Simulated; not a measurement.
## TiNb₂ZnPb₄O₁₂: do the settings matter for the field gradients?

Cell: a Materials Project structure (computed, not necessarily an observed phase).

```
CELL_PARAMETERS angstrom
4.01837 0.00000 0.00000
0.01978 4.12066 0.00000
0.06454 0.13528 16.77167
ATOMIC_POSITIONS crystal
Ti 0.51674 0.55472 0.12934
Nb 0.50461 0.48387 0.88162
Nb 0.48556 0.55404 0.37736
Zn 0.49550 0.50458 0.62667
Pb 0.95360 0.94454 0.72965
Pb 0.00352 0.03898 0.53228
Pb 0.98643 0.10608 0.24769
Pb 0.04083 0.07679 0.01660
O 0.00432 0.51459 0.89218
O 0.99964 0.52189 0.62711
O 0.99282 0.50150 0.36421
O 0.99925 0.48651 0.12930
O 0.49375 0.49251 0.01220
O 0.51731 0.53214 0.76870
O 0.49392 0.50442 0.48870
O 0.49916 0.48218 0.24647
O 0.50206 0.01851 0.88940
O 0.51572 0.00930 0.62694
O 0.49337 0.01065 0.36833
O 0.50188 0.99360 0.12810
```

Atoms are numbered from 1 in the order listed; like atoms form one site, named after its first atom.

Reference run. Method: Kohn–Sham DFT, PBE, plane waves and PAW, scalar-relativistic, 420 eV cutoff, Γ-centred 5×5×2 k-points, Fermi–Dirac smearing 0.02 eV.

Task: The input is changed as follows: `kpoints.mp_grid.grid`: [5, 5, 2] → [2, 2, 1]. What happens to V_zz (10²¹ V/m²) and η?

Result: 

```json
{"site": "Ti", "atom": "1", "V_zz reference": "-2.22", "η reference": "0.75", "V_zz changed": "1.81", "η changed": "0.61"}
{"site": "Nb2", "atom": "2", "V_zz reference": "4.41", "η reference": "0.47", "V_zz changed": "3.67", "η changed": "0.42"}
{"site": "Nb3", "atom": "3", "V_zz reference": "-3.44", "η reference": "0.97", "V_zz changed": "-2.91", "η changed": "0.85"}
{"site": "Zn", "atom": "4", "V_zz reference": "10.20", "η reference": "0.22", "V_zz changed": "10.47", "η changed": "0.23"}
{"site": "Pb5", "atom": "5", "V_zz reference": "-21.7", "η reference": "0.15", "V_zz changed": "-23.4", "η changed": "0.04"}
{"site": "Pb6", "atom": "6", "V_zz reference": "-12.83", "η reference": "0.17", "V_zz changed": "-15.91", "η changed": "0.14"}
{"site": "Pb7", "atom": "7", "V_zz reference": "-9.15", "η reference": "0.65", "V_zz changed": "-8.73", "η changed": "0.61"}
{"site": "Pb8", "atom": "8", "V_zz reference": "-13.03", "η reference": "0.42", "V_zz changed": "-12.45", "η changed": "0.50"}
{"site": "O9", "atom": "9", "V_zz reference": "2.03", "η reference": "0.89", "V_zz changed": "-1.20", "η changed": "0.89"}
{"site": "O11", "atom": "11", "V_zz reference": "2.70", "η reference": "0.82", "V_zz changed": "-2.85", "η changed": "0.72"}
{"site": "O12", "atom": "12", "V_zz reference": "1.40", "η reference": "0.33", "V_zz changed": "0.85", "η changed": "0.54"}
{"site": "O13", "atom": "13", "V_zz reference": "1.39", "η reference": "0.94", "V_zz changed": "1.56", "η changed": "0.77"}
{"site": "O16", "atom": "16", "V_zz reference": "-1.56", "η reference": "0.89", "V_zz changed": "1.66", "η changed": "0.78"}
{"site": "O17", "atom": "17", "V_zz reference": "1.43", "η reference": "0.77", "V_zz changed": "0.91", "η changed": "0.82"}
{"site": "O19", "atom": "19", "V_zz reference": "-1.18", "η reference": "0.51", "V_zz changed": "-1.15", "η changed": "0.52"}
{"site": "O20", "atom": "20", "V_zz reference": "1.11", "η reference": "0.34", "V_zz changed": "-1.73", "η changed": "0.77"}
```

The largest change of V_zz along a kept axis is on Pb6, from -12.83 to -15.91. The whole tensor moves most on Pb5, by 4.90 along its most changed direction. In per cent, |V_zz| changes by -17 to -15 on Nb, +3 on Zn, -5 to +24 on Pb, -39 to +12 on O (all sites that start above 0.5, bar those whose gradient vanishes or changes sign or whose main axis turns by over 40°). Where |V_zz| stays above 0.1 and the axes keep their order, η moves most on O12, from 0.33 to 0.54. On O11, Ti, O9, O16, O17, O19, O20 the largest principal value lies along another axis in the second run, so the two V_zz can't be compared directly. The table leaves out 4 of the 20 sites, with |V_zz| up to 3.21; their tensors move by 0.60 at most along any direction. The statements above cover all sites. At these positions the changed run has forces up to 2.0 eV/Å, so its atoms aren't at their own equilibrium. SCF iterations: 7 and 8. In the changed run the k-mesh is coarser than the standard one, so its values aren't converged ones.

On the reference run: The largest force is 0.8 eV/Å, so the atoms aren't at the calculated equilibrium and relaxing them would move these values. Spin–orbit coupling is left out, which by the program's warning shifts gradients at and beside heavy atoms such as Pb by some per cent, and by up to a factor of two.

Time and hardware: of two timed runs behind this (inputs of 20 atoms), the shorter took 14 s of wall time and the longer 77 s, on one thread of Intel Xeon Platinum 8488C (Sapphire Rapids). Launch command: `dft run input.yaml --threads 1 --pin off --max-ram 2560MiB --backend cpu --events-out ev --progress --plain --runs-dir out`. The hosts were shared, and the program was a development build.
